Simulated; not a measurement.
**TiO2: a single-point run**

The task is a single point on TiO2 that gives the gradients at the nuclei.

Method: DFT, PBE, plane-wave PAW, default files, scalar-relativistic.

## Step 1: The structure to begin with

The structure is orthorhombic, space group Pbcn (No. 60). Conventional cell: a = 4.515 Å, b = 5.497 Å, c = 4.939 Å, α = 90.00°, β = 90.00°, γ = 90.00°. Around Ti (site symmetry 2) lie 6 O at 1.89 to 2.05 Å. O (site symmetry 1) is surrounded by 3 Ti at 1.89 to 2.05 Å.

Structure file:

```
Ti O
1.0
     4.51500    0.00000    0.00000
     0.00000    5.49700    0.00000
     0.00000    0.00000    4.93900
Ti O
4 8
Cartesian
  0.0000 0.9400 1.2348
  2.2575 1.8085 3.7043
  0.0000 4.5570 3.7043
  2.2575 3.6885 1.2348
  1.2913 2.0669 2.0349
  0.9662 0.6816 4.5044
  3.5488 0.6816 2.9041
  3.2237 2.0669 0.4346
  3.2237 3.4301 2.9041
  3.5488 4.8154 0.4346
  0.9662 4.8154 2.0349
  1.2913 3.4301 4.5044
```

## Step 2: The calculation

input.yaml

```yaml
crystal:
  lattice:
    - [4.515, 0.0, 0.0]
    - [0.0, 5.497, 0.0]
    - [0.0, 0.0, 4.939]
  atoms:
    - { symbol: Ti, position: [0.0, 0.171, 0.25] }
    - { symbol: Ti, position: [0.5, 0.329, 0.75] }
    - { symbol: Ti, position: [0.0, 0.829, 0.75] }
    - { symbol: Ti, position: [0.5, 0.671, 0.25] }
    - { symbol: O, position: [0.286, 0.376, 0.412] }
    - { symbol: O, position: [0.214, 0.124, 0.912] }
    - { symbol: O, position: [0.786, 0.124, 0.588] }
    - { symbol: O, position: [0.714, 0.376, 0.088] }
    - { symbol: O, position: [0.714, 0.624, 0.588] }
    - { symbol: O, position: [0.786, 0.876, 0.088] }
    - { symbol: O, position: [0.214, 0.876, 0.412] }
    - { symbol: O, position: [0.286, 0.624, 0.912] }
kpoints:
  mp_grid: { grid: [5, 5, 5] }
scf:
  occupations: { method: fermi_dirac, width: 0.02 }
  max_iter: 100
hamiltonian:
  xc: pbe
  pseudopotentials: { kind: paw }
output:
  forces: true
  stress: true
  populations: true
  efg:
    quadrupole_moments_barn: { Ti: 0.247, O: -0.02558 }
    contact_densities: true
basis:
  ecutwfc: "20 eV"
```

Launch:

```
> dft run input.yaml --threads 1 --pin off --max-ram 2560MiB --backend cpu --events-out ev --progress --plain --runs-dir out
```

The program printed:

```text
Error: inconsistent input (basis.ecutwfc, kpoints): the smallest per-k basis holds n_pw = 22 plane waves (k-point 18, counted from 0 among those solved) but the deck needs at least 49 band(s) per channel, and no run solves more bands than the smallest per-k basis has plane waves; raise basis.ecutwfc until the smallest per-k basis, which caps the automatic band count, holds at least 49 plane waves
```

It took 0.05 s on 1 thread of AMD EPYC 9R45 (Zen 5), shared host; peak memory 0.12 GiB.

## Step 3: Reading the log

Nothing was computed: the input was turned down at the start. Its message: «inconsistent input (basis.ecutwfc, kpoints): the smallest per-k basis holds n_pw = 22 plane waves (k-point 18, counted from 0 among those solved) but the deck needs at least 49 band(s) per channel ...»

Look at the input: basis.ecutwfc is 20 eV. The basis cutoff is far too low: the plane waves can't represent the orbitals near the cores. At this value the smallest basis holds 22 plane waves, fewer than the 49 bands to be solved.

The cure: delete basis.ecutwfc (the default then holds).

## Step 4: Second try

Besides the cure, the input differs in scf.max_iter.

input.yaml: that of step 2 with these lines changed.

```diff
@@ -22,3 +22,2 @@
   occupations: { method: fermi_dirac, width: 0.02 }
-  max_iter: 100
 hamiltonian:
@@ -33,3 +32 @@
     contact_densities: true
-basis:
-  ecutwfc: "20 eV"
```

Launch:

```
> dft run input.yaml --threads 1 --pin off --max-ram 2560MiB --backend cpu --events-out ev --progress --plain --runs-dir out
```

Excerpt of the output:

```text
[...]
Basis set: ecut = 420 eV, 2417 PW (Γ), exchange–correlation on 64×80×72 points (8 copies of the dense FFT grid, shifted against one another)
[...]
k-points: 27 of 125
[...]
SCF iter   1: F=—  HF=-14554.409461 eV  |F-HF|=—  |Δ(HF+E_count)|=         —  Δρ=3.92e-3  dr2=5.92e-3  ethr=1.77e-3  ⟨swp⟩=5.1  Hψ=6096  notcnv=0  defer=1
preconditioner: auto → Resta (q_TF=auto, 2.619 Å⁻¹)  ε∞=8.9  [insulator: Δε(μ)=2.458 eV  Ē_g=9.567 eV  σ=0.020 eV  W_gap=1.00  n_scr=34 (ndim 8)  ℏωp=26.8 eV  f_vac=0.018  D(μ)=0.00/eV (n_scr^D=0)  ε∞_Penn≈8.9]
SCF iter   2: F=—  HF=-14554.410783 eV  |F-HF|=—  |Δ(HF+E_count)|=   1.32e-3  Δρ=2.10e-3  dr2=1.85e-3  ethr=6.16e-6  ⟨swp⟩=2.2  Hψ=2488  notcnv=0  defer=152
[...]
SCF iter   5: F=—  HF=-14554.411293 eV  |F-HF|=—  |Δ(HF+E_count)|=   4.05e-4  Δρ=3.58e-5  dr2=1.05e-6  ethr=1.32e-8  ⟨swp⟩=2.0  Hψ=2373  notcnv=0  defer=152
SCF iter   6: F=-14554.411293 eV  HF=-14554.411293 eV  |F-HF|=4.72e-8  |Δ(HF+E_count)|=   5.92e-7  Δρ=8.95e-6  dr2=9.83e-8  ethr=1.04e-10  ⟨swp⟩=6.8  Hψ=6900  notcnv=0
[...]
SCF converged after 6 iterations
Free energy (F): -14554.411293 eV
[...]
E sigma→0 (E₀):  -14554.411293 eV
Fermi energy:    10.474546 eV
[...]
  P = ⅓ Tr σ = 6.7431 GPa (67.431 kbar)
[...]
```

Wall time 6.3 s (1 thread of AMD EPYC 9R45 (Zen 5), shared host); peak memory 0.61 GiB.

Site by site (atoms counted from 1):

| site | atoms | first shell | V_zz (10²¹ V/m²) | η | C_Q (MHz) |
| --- | --- | --- | --- | --- | --- |
| Ti | 1, 2, 3, 4 | 6 O at 1.89–2.05 Å | 2.89 | 0.36 | 17.3 (⁴⁹Ti) |
| O | 5, 6, 7, 8, … | 3 Ti at 1.89–2.05 Å; also 1 Ti at 3.26 Å | -2.75 | 0.57 | 1.70 (¹⁷O) |

V_zz is the principal component of the electric field gradient with the largest magnitude, η = (V_xx − V_yy)/V_zz and C_Q = eQV_zz/h. Q values from Pyykkö, Mol. Phys. 116, 1328 (2018).

## Step 5: Results

| quantity | value |
| --- | --- |
| first try | refused |
| cause | cutoff far too low |
| second try | converged, 6 SCF cycles |
| energy (zero set by the potentials) | -14554.4113 eV |
| pressure | 6.74 GPa |
| gap on the mesh | 2.48 eV |
| largest force | 0.702 eV/Å |
| largest V_zz in size | 2.89 × 10²¹ V/m² at Ti |

**Reading.** With the input mended the run converges in 6 SCF cycles. The largest force in the second run is 0.702 eV/Å, so the atoms are not at their relaxed places.

The gaps are Kohn-Sham values of a semilocal functional, not quasiparticle or optical gaps. Such gaps usually fall short of the measured ones.
